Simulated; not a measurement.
## MoS2 with arsenic replacing S: Gradients around a point defect

Defect: arsenic replacing S, cell charge -1, 24 atoms; a supercell of MoS2 (space group P6_3/mmc) built from a structure deposited in the COD, with the ions relaxed around the defect (PBE).

Space group P3m1 (No. 156); a = 6.3380, c = 12.3240 Å, γ = 120.00°.

```csv
site,Wyckoff,site symmetry,x,y,z
Mo1,1a,3m.,0.0000,0.0000,0.2502
Mo2,3d,.m.,0.0002,0.5001,0.2498
Mo5,3d,.m.,0.1675,0.8325,0.7520
Mo8,1c,3m.,0.6667,0.3333,0.7507
As,1a,3m.,0.0000,0.0000,0.6087
S10,3d,.m.,0.0007,0.5004,0.6246
S13,3d,.m.,0.1665,0.8335,0.1230
S16,1c,3m.,0.6667,0.3333,0.1230
S17,1a,3m.,0.0000,0.0000,0.8760
S18,3d,.m.,0.9972,0.4986,0.8783
S21,3d,.m.,0.1667,0.8333,0.3772
S24,1c,3m.,0.6667,0.3333,0.3769
```

One atom of each set is listed.

Level of theory: DFT, PBE, plane waves and PAW, scalar-relativistic, 420 eV cutoff, Γ-centred 4×4×2 k-points, Fermi–Dirac smearing 0.01 eV, cell charge -1.

V_zz is the principal component of the electric field gradient with the largest magnitude, η = (V_xx − V_yy)/V_zz and C_Q = eQV_zz/h.

Moments used: Q(75As) = 311.0 mb; Q(95Mo) = -22.00 mb; Q(33S) = -69.40 mb.

The last gradient column comes from a run on the pure host: its own cell of 6 atoms at the same lattice, PBE, 12×12×3 k-points, ions relaxed with PBE. Small differences can come from the two k-meshes.

(1) List the sites by distance from the defect with their parameters.

## Answers

(1) The run is not spin-polarised.

```
site  atoms alike  distance (Å)  V_zz (10²¹ V/m²)     η  C_Q (MHz)  V_zz (η) in the pure host
  As            1          0.00            -12.05  0.00      -90.6             S -5.30 (0.00)
 Mo5            3          2.55             -7.51  0.03       4.00               -7.62 (0.00)
 S10            3          3.18             -5.18  0.28       8.69               -5.30 (0.00)
 S17            1          3.29             -5.07  0.00       8.51               -5.30 (0.00)
 S21            3          3.39             -4.88  0.05       8.18               -5.30 (0.00)
 Mo8            1          4.06             -6.40  0.00       3.40               -7.62 (0.00)
 S18            3          4.59             -4.38  0.07       7.35               -5.30 (0.00)
 Mo2            3          5.44             -7.65  0.00       4.07               -7.62 (0.00)
 S16            1          7.02             -5.33  0.00       8.94               -5.30 (0.00)
```

The nearest sites are listed, then the nearest (where missing) and the farthest of each element, and those where the tensor moves most: 9 of 12 sites, with |V_zz| up to 7.92 on the others.

Against the pure host, among the host's own atoms, the gradient tensor moves most on Mo5 at 2.55 Å, by 2.12 along its most changed direction (V_zz from -7.62 to -7.51); on S16, the farthest listed (7.02 Å), it moves by 0.03.

The impurity has 3 Mo at 2.55 Å.

The defect repeats with the cell of 24 atoms, so it feels its images. S10, Mo8, S18, Mo2 and S16 lie about as near to a second image as to the first, so V_zz and η there (zeros too) aren't those beside a lone defect. The relaxation keeps the site symmetry 3m of the start, so the impurity can move only along its axis; a start off the site could end lower. A uniform background compensates the cell's charge. Without spin–orbit coupling (the program notes it for Mo) the gradients can shift by some per cent, and by up to a factor of two as the program warns.

Cost: of two timed runs behind this (inputs of 6 to 24 atoms), the shorter took 98 s of wall time and the longer 3.6 min, on one thread of Arm Neoverse N1 or Arm Neoverse V1. Launch command: `dft run input.yaml --threads 1 --pin off --max-ram 3072MiB --backend cpu --events-out ev --progress --plain --runs-dir out`. The machines were shared with other jobs. The program was a development build.
